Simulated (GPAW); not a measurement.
Crystal: Os.

```
CELL_PARAMETERS angstrom
2.73410 0.00000 0.00000
-1.36705 2.36780 0.00000
0.00000 0.00000 4.31970
ATOMIC_POSITIONS crystal
Os 0.66667 0.33333 0.75000
Os 0.33333 0.66667 0.25000
```

| Quantity | Value |
| --- | --- |
| Program | GPAW 26.7.0 |
| Task | relaxation of cell and atoms |
| Functional | AM05 |
| Potentials or basis | PAW data sets generated in the run's folder for this functional |
| Cutoff | 600 eV |
| Basis | pw |
| k mesh | 8 × 8 × 5 |
| Occupations | fermi-dirac, width 0.05 eV |
| Spin | no spin polarisation |

At the start: pressure -8.6 GPa; volume 13.98 Å³/atom.

Task: How do energy, volume and symmetry change on relaxing?

Result: Over 4 steps the energy falls by 7.7 meV/atom and the volume is 13.70 Å³/atom (-2.0 %); space group P6_3/mmc (No. 194, to 0.05 Å).

The path:
```
step  energy change (eV)  largest force (eV/Å)  pressure (GPa)  volume (Å³)
   1              0.0000                0.0000           -8.61        27.96
   2             -0.0147                0.0000           -1.90        27.52
   3             -0.0154                0.0000            0.06        27.40
   4             -0.0154                0.0000            0.01        27.40
```

Final structure:
```
Os
1.0
     2.71493    0.00000    0.00000
    -1.35747    2.35120    0.00000
     0.00000    0.00000    4.29205
Os
2
Direct
  0.66667 0.33333 0.75000
  0.33333 0.66667 0.25000
```

Caveat: the real-space grid changes only in steps as the cell moves.

The AM05 cell relaxation behind this (2 atoms in its input) took 65 s of wall time on one thread of Arm Neoverse V1. The host was shared with other jobs.
